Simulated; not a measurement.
Runs of the program on GaAs. It takes space group Imm2 (No. 44, orthorhombic). The conventional cell has a = 4.956 Å, b = 5.263 Å, c = 2.970 Å, α = 90.00°, β = 90.00°, γ = 90.00°. As (site symmetry mm2) has 4 Ga at 2.67 to 2.69 Å and 2 As at 2.97 Å as nearest neighbours. Ga (site symmetry mm2) is surrounded by 4 As at 2.67 to 2.69 Å and 2 Ga at 2.97 Å. Measurements of this composition are mostly on another form, of space group No. 216.

```csv
task,level,cell,k mesh,atoms under strain,gap on the mesh (eV),pressure (GPa),relaxed volume (Å³/atom)
relaxation of cell and atoms,BLYP+D3(BJ),relaxed,10 × 10 × 10,-,none,0.0,18.92
elastic constants,LDA,as given,7 × 7 × 7,relaxed,none,(a),-
phonons,LDA,as given,7 × 7 × 7,-,none,-,-
relaxation of cell and atoms,BLYP+D4,relaxed,10 × 10 × 10,-,none,0.0,18.91
```

Alike in all rows: potentials or basis built-in PAW; no spin polarisation; cutoff (eV) 420; smearing fermi-dirac 0.05 eV.

**Question.** Estimate the missing entries.

**Answer.** (a) -5.5.

Caveats: the PAW data sets come from PBE, with cores solved anew for the run's functional, which leaves a small shift of forces and pressure; the plane-wave basis is chosen anew once the cell has moved, so the energies of steps on either side of that aren't comparable (some runs); pairwise dispersion overbinds metals, which lowers pressure and volume (some runs); the cell is more than 3 GPa from zero pressure, which shifts response properties (some runs); elastic constants of metals need much finer meshes, so these are rough (some runs).

A k mesh can miss the band edges, and the runs leave out spin-orbit coupling on As, Ga.

A gap of «none» marks a metal or a gap under the smearing width.

Runs at the PBE level aren't shown here.

Wall time of the runs: LDA phonon run, 21 s; BLYP+D3(BJ) cell relaxation (2 atoms), 74 s; BLYP+D4 cell relaxation (2 atoms), 80 s; LDA elastic-constant run (2 atoms), 2.5 min. They ran on 2 threads of Arm Neoverse V1. Launch command: `dft run input.yaml --threads 2 --pin off --max-ram 5632MiB --backend cpu --events-out ev --progress --plain --runs-dir out`. The times give a sense of scale, and aren't a controlled comparison. The hosts were shared with other jobs. The program was a development build.
